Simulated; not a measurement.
# YSbPb2O6: gradients before and after relaxing the atoms

Start: a structure deposited in the COD, atoms as given.

Space group C2/c (No. 15); a = 10.1966, b = 5.8383, c = 10.1659 Å, β = 108.68°.

```csv
site,Wyckoff,site symmetry,x,y,z
Y,4e,2,0.5000,0.7520,0.7500
Sb,4d,-1,0.2500,0.2500,0.5000
Pb,8f,1,0.6314,0.2824,0.6269
O9,8f,1,0.6025,0.7096,0.5885
O13,8f,1,0.1469,0.0370,0.3517
O17,8f,1,0.3451,0.0145,0.1156
```

One atom of each set is listed; the run and its k-mesh use a cell of 20 atoms with edges of 5.87, 5.87, 10.17 Å.

Computed with an electronic-structure code: DFT, PBE, plane waves and PAW, scalar-relativistic, 420 eV cutoff, Γ-centred 5×5×3 k-points, Fermi–Dirac smearing 0.02 eV.

The largest force at the start is 0.43 eV/Å. Relaxing the ions at fixed cell moves them by 0.071 Å at most (atom 12, O) and 0.052 Å rms. End positions:

Y (0.5000, 0.7487, 0.7500)
Sb (0.2500, 0.2500, 0.5000)
Pb (0.6318, 0.2739, 0.6260)
O9 (0.5970, 0.7069, 0.5824)
O13 (0.1514, 0.0338, 0.3481)
O17 (0.3441, 0.0160, 0.1177)

```csv
site,moved (Å),first shell before,first shell after,V_zz before (10²¹ V/m²),η before
Y,0.019,6 O at 2.20–2.27 Å,6 O at 2.20–2.26 Å,2.90,0.49
Sb,0.000,6 O at 1.98–2.00 Å,6 O at 2.00–2.01 Å,3.54,0.71
Pb,0.051,4 O at 2.48–2.67 Å; also 6 O at 2.88–3.30 Å,4 O at 2.47–2.60 Å; also 4 O at 2.79–3.19 Å,-12.64,0.21
O9,0.071,"1 Sb at 2.00 Å, 1 Y at 2.22 Å; also 2 Pb at 2.53–2.67 Å","1 Sb at 2.01 Å, 1 Y at 2.24 Å; also 2 Pb at 2.57–2.60 Å",6.04,0.32
O13,0.070,"1 Sb at 1.98 Å, 1 Y at 2.27 Å, 1 Pb at 2.48 Å; also 1 Pb at 2.88 Å","1 Sb at 2.00 Å, 1 Y at 2.26 Å, 1 Pb at 2.47 Å; also 1 Pb at 2.79 Å",6.53,0.26
O17,0.028,"1 Sb at 1.99 Å, 1 Y at 2.20 Å; also 1 Pb at 2.52 Å","1 Sb at 2.01 Å, 1 Y at 2.20 Å; also 1 Pb at 2.51 Å",5.84,0.40
```

Question: How do the gradients change?

Answer: 

| site | V_zz after | η after | change of V_zz |
| --- | --- | --- | --- |
| Y | -2.64 | 0.82 | – |
| Sb | 2.73 | 0.42 | -0.81 |
| Pb | -11.04 | 0.32 | +1.60 |
| O9 | 6.58 | 0.28 | +0.54 |
| O13 | 6.72 | 0.24 | +0.19 |
| O17 | 6.01 | 0.36 | +0.17 |

The largest change of V_zz along a kept axis is on Pb, from -12.64 to -11.04. In per cent, |V_zz| changes by -23 on Sb, -13 on Pb, +3 to +9 on O (all sites that start above 0.5, bar those whose gradient vanishes or changes sign or whose main axis turns by over 40°). Where |V_zz| stays above 0.1 and the axes keep their order, η moves most on Sb, from 0.71 to 0.42. On Pb V_xx and V_yy change places (or their axes turn by over 50°), so the two values of η hide a larger change. On Y the largest principal value lies along another axis in the second run, so the two V_zz can't be compared directly.

Spin–orbit coupling is left out, which by the program's warning shifts gradients at and beside heavy atoms such as Pb by some per cent, and by up to a factor of two. With these PAW files V_zz is typically within 2 to 3 % of all-electron values, but misses above 10 % occur on Sb.
Before: At this cell the PBE pressure is 6 GPa, so with PBE the cell would grow if it were relaxed.
After: At this cell the principal stresses reach 5 GPa in size with PBE, which can matter for small gradients.

Run times: of two timed runs behind this (inputs of 20 atoms), the shorter took 82 s of wall time and the longer 3.7 min, on one thread of Arm Neoverse V1. Launch command: `dft run input.yaml --threads 1 --pin off --max-ram 3072MiB --backend cpu --events-out ev --progress --plain --runs-dir out`. The hosts were shared, and the program was a development build.
